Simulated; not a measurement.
## Sc: competing structures

The calculation used DFT PBE, scalar-relativistic, plane waves, PAW. All cells share a 420 eV cutoff and Γ-centred k meshes spaced at most 0.3 Å⁻¹ (0.19 for metals, 2π included).

These are static lattice energies at zero pressure. The comparison covers the computed candidates alone. For metals, differences of a few meV/atom aren't resolved. No run is spin-polarised.

```tsv
#	started from	space group	atoms	V (Å³/atom)	ΔE (meV/atom)	gap on mesh (eV)
1	database cell	P6_3/mmc (No. 194)	2	24.6	0	0.00
2	samarium (9R) type	R-3m (No. 166)	3	24.6	14	0.00
3	dhcp type	P6_3/mmc (No. 194)	4	24.6	23	0.00
4	sites of a reported F cell, changed	R-3m (No. 166)	4	24.6	24	0.00
5	database cell	Fm-3m (No. 225)	1	24.6	47	0.00
6	omega type	P6/mmm (No. 191)	3	24.5	58	0.00
7	bcc type	Im-3m (No. 229)	1	24.9	104	0.00
8	database cell	P6_222 (No. 180)	3	24.8	127	0.00
9	alpha-gallium type, changed	Fmmm (No. 69)	2	25.2	192	0.00
10	database cell	I4/mcm (No. 140)	4	25.8	207	0.00
11	beta-tungsten (A15) type	Pm-3n (No. 223)	8	25.5	242	0.00
12	sites of a reported S cell, changed	R-3 (No. 148)	6	26.9	312	0.00
13	beta-tin type	I4_1/amd (No. 141)	2	24.7	413	0.00
14	simple hexagonal type	P6/mmm (No. 191)	1	25.2	429	0.00
15	simple cubic type	Pm-3m (No. 221)	1	26.1	768	0.00
16	sites of a reported C cell, changed	P6/mmm (No. 191)	4	32.9	778	0.00
17	graphite type, changed	P6_3/mmc (No. 194)	4	27.5	888	0.00
18	alpha-boron type, changed	R-3m (No. 166)	12	30.4	916	0.00
19	a random cell	P6/mmm (No. 191)	5	34.5	959	0.00
20	lonsdaleite type, changed	P6/mmm (No. 191)	2	34.0	1283	0.00
21	diamond type	Fd-3m (No. 227)	2	34.0	1993	0.00
```

The lowest structure: Space group P6_3/mmc (No. 194), hexagonal, a = 3.320 Å, c = 5.162 Å. Sc is coordinated by 12 Sc at 3.21–3.32 Å.

```
Sc
1.0
     3.31997    0.00000    0.00000
    -1.65999    2.87518    0.00000
     0.00000    0.00000    5.16189
Sc
2
Direct
  0.66667 0.33333 0.25000
  0.33333 0.66667 0.75000
```

The second: Space group R-3m (No. 166), trigonal, a = 3.303 Å, c = 23.454 Å. Sc on Wyckoff site a (1 atom of the primitive cell) has 12 Sc at 3.24–3.30 Å; Sc on Wyckoff site c (2 atoms of the primitive cell) has 12 Sc at 3.20–3.30 Å.

Timing: 48 of the runs behind this (PBE cell relaxation) took 2.9 s to 4.6 min of wall time each (median 39 s), on 1 to 4 threads of various Arm Neoverse and Intel Xeon processors (where recorded). Some hosts were shared, so the times are rough. The program was a development build.
